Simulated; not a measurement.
## NbRu under changes of volume

One of the cells (16.155 Å³/atom); the others are scaled copies at fixed shape and fractional positions:

```xyz
2
Lattice="2.3289 -1.6371 0.0000 2.3289 1.6371 0.0000 -0.0145 0.0000 4.2371" Properties=species:S:1:pos:R:3 pbc="T T T"
Ru    2.3217    0.0000    2.1185
Nb    0.0000    0.0000    0.0000
```

The cell comes from a database or a generator and needn't be the stable form of this composition.

| Item | Value |
| --- | --- |
| Program | unnamed code |
| Functional | HSE06 |
| Potentials or basis | built-in PAW |
| Cutoff | 420 eV (not typed: the program's choice for these potentials) |
| k mesh | 6 × 6 × 4 |
| Occupations | fermi-dirac, width 0.05 eV |
| Spin | no spin polarisation |

```csv
volume (Å³/atom),energy over the lowest point (meV/atom),pressure (GPa)
15.186,6.26,5.9
15.509,0.00,0.3
15.832,4.50,-4.8
16.155,18.65,-9.3
16.478,41.51,-13.4
16.801,?,?
17.124,109.76,-20.3
```

Problem. What does the run at 16.801 Å³/atom give?

Solution. Energy over the lowest point 72.15 meV/atom; pressure -17.0 GPa.

Worked out: A Birch-Murnaghan fit of order 3 (a polynomial in V^(-2/3)) to the other rows has its minimum at 15.53 Å³/atom with B0 = V·E''(V) = 255 GPa and B' = 4.2 at fixed shape and positions, which overstates the stiffness. It gives 72.13 meV/atom at 16.801 Å³/atom, against the run's 72.15, and -dE/dV = -17.0 GPa, against -17.0.

Energies are extrapolated to zero smearing.

Caveats: all runs use coarse meshes; the PAW data sets come from PBE, with cores solved anew for the run's functional, which leaves a small shift of forces and pressure; the thresholds are loose for stress.

Time and hardware: 7 timed runs behind this (HSE06 single point; inputs of 2 atoms) took 14 to 26 s of wall time each (median 18 s), on one NVIDIA H100 GPU, with 2 threads of AMD EPYC 7R13 (Zen 3). The hosts were shared, and the program was a development build.
